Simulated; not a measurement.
# WO3: field gradients as cell or settings change

Aim: follow the field gradients at the nuclei of WO3 through further changes. The cell is a deposited structure from the Crystallography Open Database (COD). Planned: z stretched by -3 %, ions relaxed; z stretched by -2 %, ions relaxed; z stretched by -1 %, ions relaxed; z stretched by +1 %, ions relaxed.

Computed with an electronic-structure code (DFT, PBE, plane-wave PAW, default files, scalar-relativistic, frozen cores, unless a step's input says otherwise).

## (1) Starting point

The structure is hexagonal, space group P6/mmm (No. 191). The conventional cell has a = 7.298 Å, b = 7.298 Å, c = 3.899 Å, α = 90.00°, β = 90.00°, γ = 120.00°. W (site symmetry mmm) is surrounded by 6 O at 1.89 to 1.95 Å. O (site symmetry mmm) has 2 W at 1.95 Å as nearest neighbours. O (site symmetry mm2) has 2 W at 1.89 Å as nearest neighbours.

Coordinates:

```xyz
12
Lattice="7.2980 0.0000 0.0000 -3.6490 6.3203 0.0000 0.0000 0.0000 3.8990" Properties=species:S:1:pos:R:3 pbc="T T T"
W     3.6490    0.0000    0.0000
W     1.8245    3.1601    0.0000
W    -1.8245    3.1601    0.0000
O     3.6490    0.0000    1.9495
O     1.8245    3.1601    1.9495
O    -1.8245    3.1601    1.9495
O     0.0000    2.6798    0.0000
O     4.9772    1.3399    0.0000
O     1.3282    4.9804    0.0000
O     3.6490    3.6405    0.0000
O    -1.3282    4.9804    0.0000
O     2.3208    1.3399    0.0000
```

The earlier run gave: gap on the mesh 0.64 eV, largest force 0.078 eV/Å, pressure 3.3 GPa.

The printed gradients, by site:

| site | atoms | first shell | V_zz (10²¹ V/m²) | η | C_Q (MHz) |
| --- | --- | --- | --- | --- | --- |
| W | 1, 2, 3 | 6 O at 1.89–1.95 Å | 19.33 | 0.52 | – |
| O4 | 4, 5, 6 | 2 W at 1.95 Å, angle 180° | 4.60 | 0.01 | -2.84 (¹⁷O) |
| O7 | 7, 8, 9, 10, … | 2 W at 1.89 Å, angle 151° | 2.11 | 0.13 | -1.30 (¹⁷O) |

C_Q = eQV_zz/h, which is 24.18 MHz for Q = 1 b and V_zz = 10²¹ V/m²; η = (V_xx − V_yy)/V_zz. Nuclear quadrupole moments: year-2017 set (Pyykkö). A dash under C_Q marks elements without a common quadrupolar isotope.

## (2) Z stretched by -3 %, ions relaxed

input.yaml reads:

```yaml
crystal:
  lattice:
    - [7.298, 0.0, 0.0]
    - [-3.649, 6.3202533968, 0.0]
    - [0.0, 0.0, 3.78203]
  atoms:
    - { symbol: W, position: [0.5, 0.0, 0.0] }
    - { symbol: W, position: [0.5, 0.5, 0.0] }
    - { symbol: W, position: [0.0, 0.5, 0.0] }
    - { symbol: O, position: [0.5, 0.0, 0.5] }
    - { symbol: O, position: [0.5, 0.5, 0.5] }
    - { symbol: O, position: [0.0, 0.5, 0.5] }
    - { symbol: O, position: [0.2115677229, 0.4231354459, 0.0] }
    - { symbol: O, position: [0.7884322771, 0.2115677229, 0.0] }
    - { symbol: O, position: [0.5768645541, 0.7884322771, 0.0] }
    - { symbol: O, position: [0.7884322771, 0.5768645541, 0.0] }
    - { symbol: O, position: [0.2115677229, 0.7884322771, 0.0] }
    - { symbol: O, position: [0.4231354459, 0.2115677229, 0.0] }
kpoints:
  mp_grid: { grid: [5, 5, 8] }
scf:
  occupations: { method: fermi_dirac, width: 0.02 }
hamiltonian:
  xc: pbe
  pseudopotentials: { kind: paw, frozen_core: stored }
output:
  forces: true
  stress: true
  populations: true
  efg: { quadrupole_moments_barn: { O: -0.02558 } }
relax:
  f_tol: 0.02
  max_steps: 60
```

Started as:

```sh
$ dft run input.yaml --threads 4 --pin off --max-ram 8192MiB --backend cpu --events-out ev --progress --plain --runs-dir out
```

Output:

```text
Warning: output.stress: scf.convergence.dr2_threshold = 1e-7 eV (the SCF's general default) is looser than the 1.2e-9 eV advised for a printed stress (1e-10 eV for each atom of the cell: 12). What an SCF threshold leaves in a stress goes as its square root, and in the free energy as the threshold itself, and one threshold admits the most on a small cell: of the crystals measured, under no hybrid functional and no lock of the moments, on runs that ended without the residual-converged pass, on stresses that held no estimate of that error, the worst erred by over 100 MPa in a component at 1e-7 eV an atom and by under 5 at 1e-10. Every solve of this run answers to scf.convergence.dr2_threshold, and the tensor of one is reported: a single SCF on the reported geometry and on this run's grids (its basis.xc_grid and basis.ecutrho_ratio typed), with scf.convergence.dr2_threshold at 1.2e-9 eV or tighter, prints it and tightens no other solve. Else set scf.convergence.dr2_threshold to 1.2e-9 eV or tighter. The threshold is an SCF's pass mark: one that does not reach it within its budget of iterations ends unconverged, or closes short of it on a stop that the run arms, and scf.convergence.dr2_threshold's page says what that costs each kind of run
Warning: RAYON_NUM_THREADS=4 ignored (pool sized by the plan → 4); use --threads N
W: output.efg is read without spin–orbit coupling, which moves field gradients at and beside such atoms by some per cent and up to a factor of two; PAW files take it under magnetization.noncollinear and magnetization.spin_orbit
Engine: dft, x86_64-unknown-linux-gnu
Pseudopotentials: kind: paw
Pseudopotential: W, paw, valence charge 14, recommended cutoff 420 eV (normal), W.paw
Pseudopotential: O, paw, valence charge 6, recommended cutoff 420 eV (normal), O.paw
Functional definition: PBE
  parameter kappa = 0.804
  parameter beta = 0.06672455060314922
  exchange = pbe_x(kappa = kappa, mu = beta*pi^2/3)
  correlation = pbe_c(beta = beta)
Crystal: 12 atoms, lattice volume = 174.447 Å³
Basis set: ecut = 420 eV, 3397 PW (Γ), exchange–correlation on 100×100×54 points (8 copies of the dense FFT grid, shifted against one another)
Bands: 60, of which v1, the nominal top of the filled ones, is band 48 counted from 1 (47 counted from 0)
Symmetry: 24 space group operations
Space group: P6/mmm (ITA 191), of the structure as read, at distance tolerance 5.6e-5 Å
k-points: 25 of 200
Non-local potential: W, projectors of the file, l = 0: 3, l = 1: 2, l = 2: 2, l = 3: 1
Non-local potential: O, projectors of the file, l = 0: 2, l = 1: 2, l = 2: 1
PAW form: soft (Blöchl's): semilocal exchange-correlation on the pseudo side does not see the compensation charge
PAW one-centre angular grid: W, 590 points (default); XC on 64 Gauss nodes
PAW one-centre angular grid: O, 110 points (default); XC on 64 Gauss nodes
Initial density: superposition of atomic densities (neutral atoms: chi_scale 0, normalization atom), corrected by the library's trained network
Initial wavefunctions: pseudopotential atomic-orbital guess
Functional: x = pbe(κ = 0.804, μ = 0.2195149727645171), c = pbe(β = 0.06672455060314922)
SCF iter   1: F=—  HF=-36264.501534 eV  |F-HF|=—  |Δ(HF+E_count)|=         —  Δρ=2.86e-3  dr2=4.33e-3  ethr=1.77e-3  ⟨swp⟩=5.9  Hψ=5697  notcnv=0  defer=30
preconditioner: auto → Resta (q_TF=auto, 2.470 Å⁻¹)  ε∞=5.3  [insulator: Δε(μ)=0.719 eV  Ē_g=11.510 eV  σ=0.020 eV  W_gap=1.00  n_scr=44 (ndim 8)  ℏωp=23.9 eV  f_vac=0.252  D(μ)=0.00/eV (n_scr^D=0)  ε∞_Penn≈5.3]
SCF iter   2: F=—  HF=-36264.501061 eV  |F-HF|=—  |Δ(HF+E_count)|=   4.73e-4  Δρ=1.56e-3  dr2=1.19e-3  ethr=4.51e-6  ⟨swp⟩=2.4  Hψ=3141  notcnv=0  defer=75
SCF iter   3: F=—  HF=-36264.501527 eV  |F-HF|=—  |Δ(HF+E_count)|=   4.66e-4  Δρ=6.72e-4  dr2=3.51e-4  ethr=1.24e-6  ⟨swp⟩=2.0  Hψ=2253  notcnv=0  defer=75
SCF iter   4: F=—  HF=-36264.501632 eV  |F-HF|=—  |Δ(HF+E_count)|=   1.06e-4  Δρ=9.80e-5  dr2=1.51e-5  ethr=3.66e-7  ⟨swp⟩=2.2  Hψ=2091  notcnv=0  defer=75
iter 5 did not close the SCF: its close was put off for the readings that it lacked (scf_convergence_deferred on its scf_iter line)
SCF iter   5: F=-36264.501638 eV  HF=-36264.501640 eV  |F-HF|=2.00e-6  |Δ(HF+E_count)|=   7.99e-6  Δρ=5.79e-5  dr2=6.80e-6  ethr=1.57e-8  ⟨swp⟩=2.0  Hψ=2238  notcnv=0  defer=75
SCF iter   6: F=-36264.501639 eV  HF=-36264.501643 eV  |F-HF|=3.41e-6  |Δ(HF+E_count)|=   2.47e-6  Δρ=5.69e-5  dr2=3.75e-6  ethr=7.08e-9  ⟨swp⟩=3.0  Hψ=5451  notcnv=0
SCF 1 converged in 6 iterations: F = -36264.501639 eV  dr2 = 3.75e-6
relax step   1: F+E_penalty+E_count = -36264.50163943 eV  Δ(F+E_penalty+E_count) = +0.000e0 eV  max|allowed force component| = 5.517e-2 eV/Å  Δτ_max = 0.0000 Å  (6 SCF iters, dr2 threshold 1.00e-5 eV, accepted)
Initial density: handed on by an earlier stage of this run
Initial wavefunctions: those handed on with the density
iter 1 solved again at ethr=2.06e-7 eV; its pass at ethr=3.10e-3 eV (dr2=1.97e-4 eV) is discarded
SCF iter   1: F=—  HF=-36264.503407 eV  |F-HF|=—  |Δ(HF+E_count)|=         —  Δρ=3.53e-4  dr2=2.17e-4  ethr=2.06e-7  ⟨swp⟩=2.0  Hψ=4170  notcnv=0  defer=75
preconditioner: auto → Resta (q_TF=auto, 2.470 Å⁻¹)  ε∞=5.3  [insulator: Δε(μ)=0.711 eV  Ē_g=11.497 eV  σ=0.020 eV  W_gap=1.00  n_scr=44 (ndim 8)  ℏωp=23.9 eV  f_vac=0.249  D(μ)=0.00/eV (n_scr^D=0)  ε∞_Penn≈5.3  vacuum switching on, ρ_ref=9.6e-3 e/Å³]
SCF iter   2: F=—  HF=-36264.503344 eV  |F-HF|=—  |Δ(HF+E_count)|=   6.34e-5  Δρ=1.61e-4  dr2=5.72e-5  ethr=2.06e-7  ⟨swp⟩=2.1  Hψ=1946  notcnv=0  defer=75
SCF iter   3: F=—  HF=-36264.502308 eV  |F-HF|=—  |Δ(HF+E_count)|=   1.04e-3  Δρ=5.65e-5  dr2=5.32e-6  ethr=5.96e-8  ⟨swp⟩=2.0  Hψ=2097  notcnv=0  defer=75
SCF iter   4: F=—  HF=-36264.502307 eV  |F-HF|=—  |Δ(HF+E_count)|=   8.66e-7  Δρ=2.12e-5  dr2=5.94e-7  ethr=5.54e-9  ⟨swp⟩=2.0  Hψ=2283  notcnv=0  defer=75
SCF iter   5: F=-36264.502307 eV  HF=-36264.502307 eV  |F-HF|=1.87e-8  |Δ(HF+E_count)|=   1.14e-8  Δρ=4.85e-6  dr2=5.93e-8  ethr=1.04e-10  ⟨swp⟩=5.0  Hψ=5375  notcnv=0
SCF 2 converged in 5 iterations: F = -36264.502307 eV  dr2 = 5.93e-8
relax step   2: F+E_penalty+E_count = -36264.50230687 eV  Δ(F+E_penalty+E_count) = -6.674e-4 eV  max|allowed force component| = 1.946e-3 eV/Å  Δτ_max = 0.0039 Å  (5 SCF iters, accepted)
NSCF: frozen V_eff on 25 k-points
the band table was solved once a step of the walk had ended and its energy, with any forces and stress, was formed, with the checks that follow a solve (6896 applications of the Hamiltonian). They found nothing against the state; the energy, forces and stress were not computed again (output.eigenvalues in the input reference)
SCF converged after 5 iterations
Free energy (F): -36264.502307 eV
Harris-Foulkes:  -36264.502307 eV  (|F-HF|=1.87e-8)
Internal energy: -36264.502307 eV  (E = F + TS)
E sigma→0 (E₀):  -36264.502307 eV
Fermi energy:    5.677673 eV
--- Per-component energies (eV) ---
  E_band       = -1125.782592
  E_kinetic    = 2921.109002
  E_local      = -9989.884917  (includes V_loc(G=0)·N_el)
  E_nonlocal   = 423.573394
  E_hartree    = 3883.343908
  E_xc         = -1458.700116
  E_vxc        = -1554.760811  (∫ρ·V_xc dr)
  E_paw        = -27107.750222  (= ΣΔE_a)
  E_vpaw       = -692.543315  (= ΣTr[D̂ρ^β])
  E_aug_tail   = 0.022343  (compensation charges beyond the density's cutoff)
  E_ewald      = -4936.215699
  E_smearing   = -0.000000  (= −TS)
  E_closure    = -0.000000  (closes the sum)
  Σ components = -36264.502307   (vs F -36264.502307, Δ=0.00e0)
--- Forces (eV/Å), atoms counted from 1 ---
  atom   1  W      0.00000000     0.00000000    -0.00000000
  atom   2  W      0.00000000     0.00000000    -0.00000000
  atom   3  W      0.00000000     0.00000000     0.00000000
  atom   4  O     -0.00000000     0.00000000    -0.00000000
  atom   5  O     -0.00000000    -0.00000000     0.00000000
  atom   6  O     -0.00000000    -0.00000000     0.00000000
  atom   7  O      0.00000000    -0.00194589     0.00000000
  atom   8  O      0.00168519    -0.00097295     0.00000000
  atom   9  O      0.00168519     0.00097295    -0.00000000
  atom  10  O      0.00000000     0.00194589    -0.00000000
  atom  11  O     -0.00168519     0.00097295     0.00000000
  atom  12  O     -0.00168519    -0.00097295     0.00000000
  max |Σ_I F_I| component: 6.51e-19 eV/Å
--- Stress (GPa, compression-positive) ---
       10.122963      -0.000000       0.000000
        0.000000      10.122963       0.000000
        0.000000       0.000000       8.446391
  P = ⅓ Tr σ = 9.5641 GPa (95.641 kbar)
--- PAW observables at the nuclei: V_zz in 10²¹ V/m², potentials from the cell's mean, atoms counted from 1 ---
  atom   1  W  V_zz =    -4.373781   η = 0.4829   by run symmetry: allowed
            electrostatic potential = -14798.968508 V   contact ρ = none
  atom   2  W  V_zz =    -4.373781   η = 0.4829   by run symmetry: allowed
            electrostatic potential = -14798.968508 V   contact ρ = none
  atom   3  W  V_zz =    -4.373781   η = 0.4829   by run symmetry: allowed
            electrostatic potential = -14798.968508 V   contact ρ = none
  atom   4  O  V_zz =    +2.976590   η = 0.0561   by run symmetry: allowed   C_q = -1.8411 MHz
            electrostatic potential = -622.469941 V   contact ρ = none
  atom   5  O  V_zz =    +2.976590   η = 0.0561   by run symmetry: allowed   C_q = -1.8411 MHz
            electrostatic potential = -622.469941 V   contact ρ = none
  atom   6  O  V_zz =    +2.976590   η = 0.0561   by run symmetry: allowed   C_q = -1.8411 MHz
            electrostatic potential = -622.469941 V   contact ρ = none
  atom   7  O  V_zz =    +2.294554   η = 0.4524   by run symmetry: allowed   C_q = -1.4192 MHz
            electrostatic potential = -622.426746 V   contact ρ = none
  atom   8  O  V_zz =    +2.294554   η = 0.4524   by run symmetry: allowed   C_q = -1.4192 MHz
            electrostatic potential = -622.426746 V   contact ρ = none
  atom   9  O  V_zz =    +2.294554   η = 0.4524   by run symmetry: allowed   C_q = -1.4192 MHz
            electrostatic potential = -622.426746 V   contact ρ = none
  atom  10  O  V_zz =    +2.294554   η = 0.4524   by run symmetry: allowed   C_q = -1.4192 MHz
            electrostatic potential = -622.426746 V   contact ρ = none
  atom  11  O  V_zz =    +2.294554   η = 0.4524   by run symmetry: allowed   C_q = -1.4192 MHz
            electrostatic potential = -622.426746 V   contact ρ = none
  atom  12  O  V_zz =    +2.294554   η = 0.4524   by run symmetry: allowed   C_q = -1.4192 MHz
            electrostatic potential = -622.426746 V   contact ρ = none
--- Band table (eV; the first three rows and the last of 25) ---
  k-point 0: bands = ["-69.3365", "-69.3348", "-69.3348", "-33.6930", "-33.6782", "-33.6782", "-33.5972", "-33.5828", "-33.5748", "-33.5748", "-33.5568", "-33.5568", "-13.2863", "-12.8011", "-12.8011", "-12.4408", "-12.4333", "-12.4333", "-11.1632", "-11.0970", "-11.0970", "-1.7214", "-1.5663", "-1.5663", "-0.3905", "1.5500", "1.7337", "1.7337", "2.1949", "2.3729", "2.4359", "2.5186", "2.5186", "2.8670", "2.8670", "2.9016", "2.9016", "3.3974", "3.3974", "3.7400", "4.0400", "4.0400", "4.1757", "4.1757", "4.2121", "4.2793", "4.2985", "4.2985", "6.0160", "6.1266", "6.1266", "7.8443", "7.8443", "9.4574", "9.5869", "9.5869", "9.8939", "11.6554", "11.8459", "11.8459"]
  k-point 1: bands = ["-69.3364", "-69.3348", "-69.3348", "-33.6923", "-33.6775", "-33.6775", "-33.5966", "-33.5948", "-33.5866", "-33.5866", "-33.5562", "-33.5562", "-13.2173", "-12.7112", "-12.7112", "-12.3258", "-12.3258", "-12.3136", "-11.1575", "-11.0917", "-11.0917", "-1.7194", "-1.5654", "-1.5654", "-0.3774", "0.9672", "1.2277", "1.2277", "1.6973", "2.1536", "2.1536", "2.3264", "2.4842", "2.4842", "2.7669", "2.8863", "2.8863", "3.6752", "3.6752", "3.6966", "3.7689", "3.9438", "3.9438", "3.9792", "3.9792", "4.0371", "4.1587", "4.1587", "6.7703", "6.8542", "6.8542", "7.8507", "7.8507", "9.5919", "9.7166", "9.7166", "10.0373", "12.0763", "12.3613", "12.3613"]
  k-point 2: bands = ["-69.3363", "-69.3347", "-69.3347", "-33.6907", "-33.6760", "-33.6760", "-33.6235", "-33.6151", "-33.6151", "-33.5952", "-33.5547", "-33.5547", "-13.1041", "-12.6234", "-12.6234", "-11.9093", "-11.8918", "-11.8918", "-11.1438", "-11.0788", "-11.0788", "-1.7144", "-1.5693", "-1.5693", "-0.3466", "0.2093", "0.2785", "0.4865", "0.4865", "0.4993", "0.4993", "2.1410", "2.2773", "2.2773", "2.9007", "2.9007", "2.9663", "3.1089", "3.1689", "3.1689", "3.1936", "3.7656", "3.7656", "4.1480", "4.1480", "4.6620", "4.6881", "4.6881", "7.8637", "7.8637", "8.0459", "8.1093", "8.1093", "10.0164", "10.1267", "10.1267", "10.1640", "12.7417", "12.8027", "12.8027"]
  k-point 24: bands = ["-69.3356", "-69.3352", "-69.3346", "-33.6676", "-33.6603", "-33.6585", "-33.6550", "-33.6450", "-33.6383", "-33.6152", "-33.6029", "-33.5673", "-12.6689", "-12.3420", "-12.1059", "-11.7611", "-11.6693", "-11.2687", "-11.0782", "-11.0623", "-11.0313", "-1.7902", "-1.7654", "-1.7625", "-1.1642", "-0.2758", "-0.1809", "-0.0788", "0.1766", "0.1785", "0.5269", "0.6856", "0.7986", "0.9568", "1.2271", "1.2843", "1.4087", "2.4039", "2.5028", "3.6702", "3.9369", "4.2688", "4.3796", "4.5415", "4.5470", "4.8628", "4.9755", "5.2028", "8.0230", "9.2189", "9.6109", "9.6752", "9.8907", "9.9882", "10.3147", "10.3968", "10.7828", "13.5138", "14.5726", "14.8103"]
--- Relaxed structure (2 steps of the walk, 2 accepted, 0 SCFs on fresh bases) ---
  F+E_penalty+E_count = -36264.50230687 eV   max|allowed force component| = 1.946e-3 eV/Å
  atoms:
    - { symbol: W, position: [0.5, -2.0013478181190786e-20, 7.138970112229068e-36] }
    - { symbol: W, position: [0.5, 0.5, -7.846236501056716e-36] }
    - { symbol: W, position: [0.0, 0.5, -3.470025720185646e-36] }
    - { symbol: O, position: [0.5, -2.0013478181190786e-20, 0.5000000000000001] }
    - { symbol: O, position: [0.5, 0.5, 0.5000000000000001] }
    - { symbol: O, position: [0.0, 0.5, 0.5000000000000001] }
    - { symbol: O, position: [0.21126037823490937, 0.42252075646981874, 1.569247300211343e-36] }
    - { symbol: O, position: [0.7887396217650906, 0.21126037823490937, 1.562616677816084e-35] }
    - { symbol: O, position: [0.5774792435301813, 0.7887396217650907, -1.1161547698686313e-35] }
    - { symbol: O, position: [0.7887396217650906, 0.5774792435301813, 5.083477169698717e-37] }
    - { symbol: O, position: [0.21126037823490942, 0.7887396217650907, 1.4034817403298633e-35] }
    - { symbol: O, position: [0.4225207564698187, 0.21126037823490937, -1.1161547698686313e-35] }
--- Löwdin populations: 12 sites ---
  site symbol       q [e]
     0      W     12.1030
     1      W     12.1030
     2      W     12.1030
     3      O      6.5904
     4      O      6.5904
     5      O      6.5904
     6      O      6.5769
     7      O      6.5769
     8      O      6.5769
     9      O      6.5769
    10      O      6.5769
    11      O      6.5769
  spilling = 0.004772 (of n_electrons = 96.000000)
```

Wall time 6.9 s (4 threads of Intel Xeon Platinum 8488C (Sapphire Rapids), shared host); peak memory 0.68 GiB.

Relaxation path:

```tsv
step	energy change (eV)	largest force component (eV/Å)
1	0.0000	0.055
2	-0.0007	0.002
```

Largest displacement: 0.004 Å (atom 9 and its like, O); mean 0.002 Å.

State: gap on the mesh 0.71 eV, largest force 0.002 eV/Å, pressure 9.6 GPa.

Site by site (atoms counted from 1):

```tsv
site	atoms	first shell	V_zz (10²¹ V/m²)	η	C_Q (MHz)
W	1, 2, 3	6 O at 1.89 Å	-4.37	0.48	–
O4	4, 5, 6	2 W at 1.89 Å, angle 180°	2.98	0.06	-1.84 (¹⁷O)
O7	7, 8, 9, 10, …	2 W at 1.89 Å, angle 150°	2.29	0.45	-1.42 (¹⁷O)
```

Direction of the V_zz axis (Cartesian unit vector):

```tsv
site	atom	x	y	z
W	1	0.00	1.00	0.00
O4	4	0.00	0.00	1.00
O7	7	1.00	0.00	0.00
```

(Part 1 of 4 ends here.)
